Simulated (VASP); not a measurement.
**GeSe: single point with PBE+D3(BJ)**

GeSe:

```
CELL_PARAMETERS angstrom
0.00000 2.79251 2.79251
2.79251 0.00000 2.79251
2.79251 2.79251 0.00000
ATOMIC_POSITIONS crystal
Ge 0.00000 0.00000 0.00000
Se 0.50000 0.50000 0.50000
```

Measurements of this composition are mostly on another form, of space group No. 62.

```
Program             : VASP 6.6.1
Task                : single point
Functional          : PBE
Dispersion          : D3(BJ)
Potentials or basis : VASP PAW PBE potentials, release 64 (Ge_d, Se)
Cutoff              : 520 eV
k mesh              : 12 × 12 × 12
Occupations         : gaussian, width 0.01 eV
Spin                : no spin polarisation
```

The pressure is 0.0 GPa, the band gap on the k mesh is 0.20 eV, direct and the dispersion energy per atom is -0.353 eV.

Levels at points of the mesh, in eV from the valence-band top:
```tsv
k point	band 8	band 9	band 10	band 11	band 12	band 13
(0.00, 0.00, 0.00)	-2.40	-2.40	-2.40	4.11	4.11	4.11
(0.50, 0.00, 0.00)	-2.15	-2.15	0.00	0.20	0.58	0.58
(0.50, 0.50, 0.00)	-6.56	-4.29	-4.29	2.71	5.71	5.71
```

Wall time 30 s on 1 thread of Intel(R) Xeon(R) Platinum 8559C (Emerald Rapids), on a shared host, peak memory 0.21 GiB.

A k mesh can miss the band edges.
